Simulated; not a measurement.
## One structure, 3 elements: WS2, WSe2, Te2W

Plane-wave DFT with scalar-relativistic PAW potentials, cutoff 420 eV, Γ-centred meshes chosen by cell and gap, Gaussian smearing with energies taken to zero width. Every cell was relaxed (cell and atoms) in a run of its own, within the symmetry of its start. Functional: LDA.

All members share space group P-6m2 and the same sites; only the element on one set of sites changes (S, Se, Te). Members needn't be the stable form of their composition. Energies over the elements, where given, are against the elements' standard states in the same functional (H₂, N₂, O₂ and halogens uncorrected, Hg as a solid). The first member:

Space group P-6m2 (No. 187). a = 3.125 Å, b = 3.125 Å, c = 16.953 Å, α = 90.00°, β = 90.00°, γ = 120.00°
```
atom site symmetry x y z
   W    1c      -6m2  0.3333  0.6667  0.0000
   S    2i       3m.  0.6667  0.3333  0.9079
```

Question: How do size, gap and binding change down the group?

Answer:
| compound | V (Å³/atom) | a (Å) | c (Å) | gap on mesh (eV) | energy over elements (eV/atom) |
| --- | --- | --- | --- | --- | --- |
| WS2 | 47.81 | 3.125 | 16.953 | 1.99 | -0.917 |
| WSe2 | 50.62 | 3.247 | 16.629 | 1.69 | -0.566 |
| Te2W | 61.66 | 3.474 | 17.704 | 1.23 | -0.044 |

Over the series the volume grows at each step down the group; the gap narrows; binding against the elements weakens. The p levels of the anion rise down the group and lift the valence band, the usual cause of such narrowing. Less electronegative, larger anions gain less from charge transfer and lattice energy, in line with the weaker binding.

Spin-orbit coupling is left out, which matters for the bands of heavy elements. Each cell of Te2W, WS2, WSe2 holds layers, and where no dispersion correction was added their binding is poorly described.

Cost: 7 timed runs behind this needed 1.4 s to 3.2 min of wall time each (median 11 s), on 1 to 8 threads of various Arm Neoverse and Intel Xeon processors (where recorded). Launch command of the longest: `dft run input.yaml --threads 1 --pin off --max-ram 2560MiB --backend cpu --events-out ev --progress --plain --runs-dir out`. Some hosts were shared, so the times are rough. The program was a development build.
